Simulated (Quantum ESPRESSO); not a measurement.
## GaSe under changes of volume

One of the cells (26.845 Å³/atom); the others are scaled copies at fixed shape and fractional positions:

```xyz
4
Lattice="1.8871 1.0895 8.7047 -1.8871 1.0895 8.7047 0.0000 -2.1790 8.7047" Properties=species:S:1:pos:R:3 pbc="T T T"
Se    0.0000    0.0000   15.0411
Se    0.0000    0.0000   19.7859
Ga    0.0000    0.0000   24.9008
Ga    0.0000    0.0000    1.2225
```

Measurements of this composition are mostly on another form, of space group No. 187.

```yaml
Program: Quantum ESPRESSO 7.5
Functional: LDA
Potentials_or_basis: GBRV 1.5 LDA
Cutoff: 762 eV
Density_cutoff: 6095 eV
k_mesh: 6 × 6 × 6
Occupations: fermi-dirac, width 0.05 eV
Spin: no spin polarisation
```

```csv
volume (Å³/atom),energy over the lowest point (meV/atom),pressure (GPa),gap on the mesh (eV)
25.235,?,?,?
25.772,0.00,0.0,1.27
26.308,1.72,-1.1,1.18
26.845,7.09,-2.1,1.10
27.382,15.68,-3.1,1.02
27.919,27.16,-3.9,0.95
28.456,41.21,-4.6,0.88
```

**Question.** What does the run at 25.235 Å³/atom give?

**Answer.** Energy over the lowest point 2.36 meV/atom; pressure 1.3 GPa; gap on the mesh 1.37 eV.

Worked out: A Birch-Murnaghan fit of order 3 (a polynomial in V^(-2/3)) to the other rows has its minimum at 25.80 Å³/atom with B0 = V·E''(V) = 58 GPa and B' = 4.6 at fixed shape and positions, which overstates the stiffness. It gives 2.35 meV/atom at 25.235 Å³/atom, against the run's 2.36, and -dE/dV = 1.4 GPa, against 1.3. A straight line through the other rows of the gap, of slope -3.92 eV per unit of ln V (its deformation potential), extrapolates to 1.35 eV, against the run's 1.37.

Energies are extrapolated to zero smearing.

A mesh can miss the band edges. Spin-orbit coupling on Ga, Se is left out.

Cost: 7 timed runs behind this (LDA single point; inputs of 4 atoms) needed 3.9 to 6.1 min of wall time each (median 5.7 min), on 2 MPI ranks of Arm Neoverse V2. Launch command: `OMP_NUM_THREADS=1 mpirun -n 2 pw.x -nk 2 -in pw.in > pw.out`. The hosts were shared with other jobs, which can slow a run.
